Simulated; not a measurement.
The system is SrAl2Ge2.

```xyz
5
Lattice="4.2280 0.0000 0.0000 -2.1140 3.6615 0.0000 0.0000 0.0000 7.4707" Properties=species:S:1:pos:R:3 pbc="T T T"
Sr    0.0000    0.0000    0.0000
Ge    0.0000    2.4410    2.0473
Ge    2.1140    1.2205    5.4234
Al    0.0000    2.4410    4.6609
Al    2.1140    1.2205    2.8099
```

The cell comes from a database or a generator and needn't be the stable form of this composition.

* Program: an electronic-structure code
* Task: single point
* Functional: PBE
* Potentials or basis: built-in PAW
* Cutoff: 420 eV (not typed: the program's choice for these potentials)
* k mesh: 7 × 7 × 4
* Occupations: fermi-dirac, width 0.05 eV
* Spin: no spin polarisation

On this cell: pressure 1.2 GPa; largest force 0.176 eV/Å; band gap on the k mesh none (metal or under the smearing width).

The same run follows on a disturbed copy (atoms moved at random, drawn with an rms of 0.05 Å):

```xyz
5
Lattice="4.2280 0.0000 0.0000 -2.1140 3.6615 0.0000 0.0000 0.0000 7.4707" Properties=species:S:1:pos:R:3 pbc="T T T"
Sr    0.0130   -0.0406    0.0299
Ge   -0.0092    2.4273    2.0418
Ge    2.1449    1.2109    5.4341
Al    0.0372    2.4221    4.6575
Al    2.0718    1.2281    2.8491
```

What does the disturbed cell give?

The energy (extrapolated to zero smearing) moves by +2.3 meV/atom; pressure 1.2 GPa; largest force 0.347 eV/Å; band gap on the k mesh none (metal or under the smearing width).

Forces in eV/Å, atoms in the order of the input:
```
Sr  -0.014  0.083 -0.081
Ge  -0.168  0.083 -0.043
Ge   0.026 -0.087  0.241
Al  -0.085  0.066  0.085
Al   0.242 -0.145 -0.202
```

Stress tensor (GPa, compression positive):
```
 1.46 -0.40  0.28
-0.40  1.00 -0.12
 0.28 -0.12  1.21
```

Run times: of two timed runs behind this (PBE single point; inputs of 5 atoms), the shorter took 3.2 s of wall time and the longer 16 s, on 2 threads of Arm Neoverse V2. Launch command: `dft run input.yaml --threads 2 --pin off --max-ram 5120MiB --backend cpu --events-out ev --progress --plain --runs-dir out`. The hosts were shared, so the times are rough. The program was a development build.
